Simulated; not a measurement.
The system is BW.

```
W B
1.0
     1.58091   -4.24112    0.00000
     1.58091    4.24112    0.00000
     0.00000    0.00000    3.09513
W B
2 2
Direct
  0.14461 0.85539 0.25000
  0.85539 0.14461 0.75000
  0.43898 0.56102 0.25000
  0.56102 0.43898 0.75000
```

The cell comes from a database or a generator and needn't be the stable form of this composition.

Base run:

```yaml
Program: an electronic-structure code
Functional: r2SCAN
Potentials_or_basis: built-in PAW
Cutoff: "500 eV (not typed: the program's choice for these potentials)"
k_mesh: 9 × 9 × 9
Occupations: fermi-dirac, width 0.05 eV
Spin: no spin polarisation
Hubbard_terms: W d U = 5 eV
```

Its results: band gap on the k mesh none (metal or under the smearing width); pressure 0.6 GPa; largest force 0.127 eV/Å.

Question: The run is repeated on the same cell with these changes: hubbard terms from W d U = 5 eV to W d U = 3 eV. What comes out?

Answer: Band gap on the k mesh none (metal or under the smearing width); pressure -0.4 GPa; largest force 0.060 eV/Å.

Caveats: U without spin polarisation on a metal has little footing; the PAW data sets come from PBE, with cores solved anew for the run's functional, which leaves a small shift of forces and pressure; the U is typed as a test and isn't derived for this compound; the density of states is complete only up to the lowest level of the last band computed.

Cost: of two timed runs behind this (inputs of 4 atoms), the shorter took 29 s of wall time and the longer 30 s, on 2 threads of Arm Neoverse V1. Launch command: `dft run input.yaml --threads 2 --pin off --max-ram 5632MiB --backend cpu --events-out ev --progress --plain --runs-dir out`. The hosts were shared, so the times are rough. The program was a development build.
